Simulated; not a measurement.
The system is SiO2.

```
CELL_PARAMETERS angstrom
4.23317 0.00000 0.00000
0.00000 4.23317 0.00000
0.00000 0.00000 2.69349
ATOMIC_POSITIONS crystal
Si 0.00000 0.00000 0.00000
Si 0.50000 0.50000 0.50000
O 0.80684 0.19316 0.50000
O 0.30684 0.30684 0.00000
O 0.19316 0.80684 0.50000
O 0.69316 0.69316 0.00000
```

The cell comes from a database or a generator and needn't be the stable form of this composition.

* Program: an electronic-structure code
* Task: relaxation of cell and atoms
* Functional: r2SCAN
* Potentials or basis: built-in PAW
* Cutoff: 500 eV (not typed: the program's choice for these potentials)
* k mesh: 6 × 6 × 10
* Occupations: fermi-dirac, width 0.05 eV
* Spin: no spin polarisation

At the start: volume 8.04 Å³/atom.

Problem. How do energy, volume and symmetry change on relaxing?

Solution. It ends after 7 steps and the volume is 7.79 Å³/atom (-3.2 %); space group P4_2/mnm (No. 136, to 0.05 Å).

The path:
```csv
step,energy change (eV),largest force (eV/Å),volume (Å³)
1,0.0000,0.0995,48.27
2,-0.0320,0.0226,47.59
3,-0.0467,0.0257,46.71
4,-0.0468,0.0172,46.74
5,-0.0468,0.0022,46.74
6,-0.0468,0.0000,46.74
7,-0.0456,0.0003,46.74
```

Final structure:
```yaml
crystal:
  lattice:
    - [4.18500, 0.00000, 0.00000]
    - [0.00000, 4.18500, 0.00000]
    - [0.00000, 0.00000, 2.66877]
  atoms:
    - { symbol: Si, position: [0.00000, 0.00000, 0.00000] }
    - { symbol: Si, position: [0.50000, 0.50000, 0.50000] }
    - { symbol: O, position: [0.80610, 0.19390, 0.50000] }
    - { symbol: O, position: [0.30610, 0.30610, 0.00000] }
    - { symbol: O, position: [0.19390, 0.80610, 0.50000] }
    - { symbol: O, position: [0.69390, 0.69390, 0.00000] }
```

Caveat: the plane-wave basis is chosen anew once the cell has moved, so the energies of steps on either side of that aren't comparable; the PAW data sets come from PBE, with cores solved anew for the run's functional, which leaves a small shift of forces and pressure.

Time and hardware: the r2SCAN cell relaxation behind this (6 atoms in its input) took 25 s of wall time on 2 threads of AMD EPYC 7R13 (Zen 3), with a peak memory of 0.52 GiB. Command: `dft run input.yaml --threads 2 --pin off --max-ram 5632MiB --backend cpu --events-out ev --progress --plain --runs-dir out`. The host was shared, and the program was a development build.
